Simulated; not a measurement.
Input and command of a plane-wave DFT calculation:

```yaml
crystal:
  lattice:
    - [2.9634318699, 0.0, 0.0]
    - [-1.4817159349, 2.5664072817, 0.0]
    - [0.0, 0.0, 4.9257906469]
  atoms:
    - { symbol: Al, position: [0.0, 0.0, 0.9995151741] }
    - { symbol: Ga, position: [0.6666666667, 0.3333333333, 0.4972036836] }
    - { symbol: "N", position: [0.6666666667, 0.3333333333, 0.1128430099] }
    - { symbol: "N", position: [0.0, 0.0, 0.6268381424] }
basis:
  ecutwfc: 420
kpoints:
  mp_grid: { grid: [12, 12, 6] }
hamiltonian:
  xc: lda
scf:
  occupations: { method: gaussian, width: 0.05 }
output:
  forces: true
  stress: true
  eigenvalues: true
```

```bash
dft run input.yaml --threads 2 --pin off --max-ram 5120MiB --backend cpu --events-out ev --progress --plain --runs-dir out
```

Processor: Intel(R) Xeon(R) Processor @ 2.50GHz (Skylake/Cascade Lake), 2 threads, on a host shared with other jobs.

Problem. Estimate time, memory and problem size.

Solution. About 6.9 s on 2 threads of Intel(R) Xeon(R) Processor @ 2.50GHz (Skylake/Cascade Lake), on a shared host, peak memory 0.39 GiB. It solves 17 bands at 100 k points (the mesh reduced by the symmetry that the task leaves, which can be less than the crystal's) with about 713 plane waves, in 7 SCF iterations.
